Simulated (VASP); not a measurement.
# SnS: relaxation of cell and atoms with PBE

SnS:

```
Sn S
1.0
     2.07400   -5.74000    0.00000
     2.07400    5.74000    0.00000
     0.00000    0.00000    4.17700
Sn S
2 2
Direct
  0.88000 0.12000 0.25000
  0.12000 0.88000 0.75000
  0.65100 0.34900 0.25000
  0.34900 0.65100 0.75000
```

Measurements of this composition are mostly on another form, of space group No. 62.

* Program: VASP 6.6.1
* Task: relaxation of cell and atoms
* Functional: PBE
* Potentials or basis: VASP PAW PBE potentials, release 64 (Sn_d, S)
* Cutoff: 600 eV
* k mesh: 10 × 10 × 8
* Occupations: gaussian, width 0.02 eV
* Spin: no spin polarisation
* Further INCAR settings: ALGO = Normal; EDIFF = 1e-07; IBRION = 2; EDIFFG = -0.005; NSW = 90; ISIF = 3

```json
{
 "Relaxed volume": "25.04 Å³/atom",
 "Relaxed cell": "a = 6.248 Å, b = 6.248 Å, c = 4.121 Å, α = 90.00°, β = 90.00°, γ = 141.50°",
 "Space group after relaxing (to 0.05 Å)": "Cmcm (No. 63)",
 "Energy gained by relaxing": "12.2 meV/atom",
 "Ionic steps": "15",
 "Pressure after relaxing": "0.0 GPa",
 "Band gap on the k mesh": "0.39 eV, indirect (least direct gap 0.99 eV)"
}
```

Forces in eV/Å, atoms in the order of the input:
```
Sn   0.000  0.001  0.000
Sn   0.000 -0.001  0.000
S    0.000 -0.002  0.000
S    0.000  0.002  0.000
```

Step by step:
| step | energy change (eV) | largest force (eV/Å) | pressure (GPa) | volume (Å³) |
| --- | --- | --- | --- | --- |
| 1 | 0.0000 | 0.4248 | -1.39 | 99.45 |
| 2 | -0.0253 | 0.1514 | 0.68 | 96.38 |
| 3 | -0.0253 | 0.1604 | 0.61 | 96.47 |
| 4 | -0.0343 | 0.1668 | 0.42 | 97.05 |
| 5 | -0.0380 | 0.1752 | 0.25 | 97.73 |
| 6 | -0.0454 | 0.1048 | 0.04 | 98.85 |
| 7 | -0.0481 | 0.0243 | -0.14 | 100.09 |
| 8 | -0.0481 | 0.0279 | -0.13 | 100.05 |
| 9 | -0.0485 | 0.0148 | 0.10 | 99.85 |
| 10 | -0.0485 | 0.0120 | 0.08 | 99.87 |
| 11 | -0.0486 | 0.0164 | 0.01 | 100.06 |
| 12 | -0.0486 | 0.0077 | 0.03 | 100.00 |
| 13 | -0.0486 | 0.0073 | -0.01 | 100.10 |
| 14 | -0.0486 | 0.0073 | -0.02 | 100.13 |
| 15 | -0.0486 | 0.0024 | -0.01 | 100.14 |

Final structure:
```yaml
crystal:
  lattice:
    - [2.05993, -5.89892, 0.00000]
    - [2.05993, 5.89892, 0.00000]
    - [0.00000, 0.00000, 4.12073]
  atoms:
    - { symbol: Sn, position: [0.87167, 0.12833, 0.25000] }
    - { symbol: Sn, position: [0.12833, 0.87167, 0.75000] }
    - { symbol: S, position: [0.65132, 0.34868, 0.25000] }
    - { symbol: S, position: [0.34868, 0.65132, 0.75000] }
```

Levels at points of the mesh, in eV from the valence-band top:
```csv
k point,band 17,band 18,band 19,band 20,band 21,band 22,band 23,band 24
"(0.00, 0.00, 0.00)",-3.39,-2.40,-2.03,-0.67,3.62,4.06,4.10,4.87
"(0.50, 0.00, 0.00)",-2.16,-2.01,-0.87,-0.20,1.37,1.41,1.61,2.54
"(0.50, 0.50, 0.00)",-2.43,-2.40,-2.05,-0.70,0.39,3.70,3.73,4.54
"(0.00, 0.00, 0.50)",-2.06,-2.06,-0.44,-0.44,1.09,1.09,1.93,1.93
"(0.50, 0.00, 0.50)",-3.87,-3.87,-2.00,-2.00,2.67,2.67,4.53,4.53
"(0.50, 0.50, 0.50)",-2.09,-2.09,-1.01,-1.01,1.73,1.73,2.34,2.34
```

Wall time 40 min on 1 thread of Intel(R) Xeon(R) 6975P-C (Granite Rapids) (shared host), peak memory 0.61 GiB.

Caveat: spin-orbit coupling is left out, which moves the levels of the heavy elements. Zero-point motion and thermal expansion aren't in these numbers.
